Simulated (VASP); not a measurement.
The system is NaGaH8N2F6.

```
Na Ga H N F
1.0
     0.00000    4.28564    4.28564
     4.28564    0.00000    4.28564
     4.28564    4.28564    0.00000
Na Ga H N F
1 1 8 2 6
Direct
  0.50000 0.50000 0.50000
  0.00000 0.00000 0.00000
  0.18066 0.18066 0.45803
  0.18066 0.45803 0.18066
  0.45803 0.18066 0.18066
  0.18066 0.18066 0.18066
  0.81934 0.81934 0.81934
  0.54197 0.81934 0.81934
  0.81934 0.54197 0.81934
  0.81934 0.81934 0.54197
  0.25000 0.25000 0.25000
  0.75000 0.75000 0.75000
  0.77525 0.22475 0.77525
  0.22475 0.77525 0.77525
  0.77525 0.77525 0.22475
  0.22475 0.22475 0.77525
  0.77525 0.22475 0.22475
  0.22475 0.77525 0.22475
```

The cell comes from a database or a generator and needn't be the stable form of this composition.

Base run:

| Quantity | Value |
| --- | --- |
| Program | VASP 6.6.1 |
| Functional | PBE |
| Potentials or basis | VASP PAW PBE potentials, release 64 (Na_pv, Ga_d, H, N, F) |
| Cutoff | 520 eV |
| k mesh | 4 × 4 × 4 |
| Occupations | fermi-dirac, width 0.02 eV |
| Spin | no spin polarisation |

Its results: band gap on the k mesh 5.85 eV, direct; pressure 0.8 GPa; largest force 0.051 eV/Å.

Task: The run is repeated on the same cell with these changes: functional from PBE to r2SCAN; further incar settings from LREAL = Auto; ALGO = Fast; EDIFF = 1e-08; NBANDS = 55 to LREAL = Auto; ALGO = Normal; EDIFF = 1e-08; NBANDS = 55. What comes out?

Result: Band gap on the k mesh 6.64 eV, direct; pressure -3.5 GPa; largest force 0.325 eV/Å.

Caveats: the PAW data sets were made with another functional, which shifts forces and pressure a little (some runs).

Of two timed runs behind this (inputs of 18 atoms), the shorter took 2.2 min of wall time and the longer 5.1 min, on one MPI rank of Intel Xeon Platinum 8488C (Sapphire Rapids). Launch command: `mpirun -np 1 vasp_std > vasp.out`. The hosts were shared with other jobs.
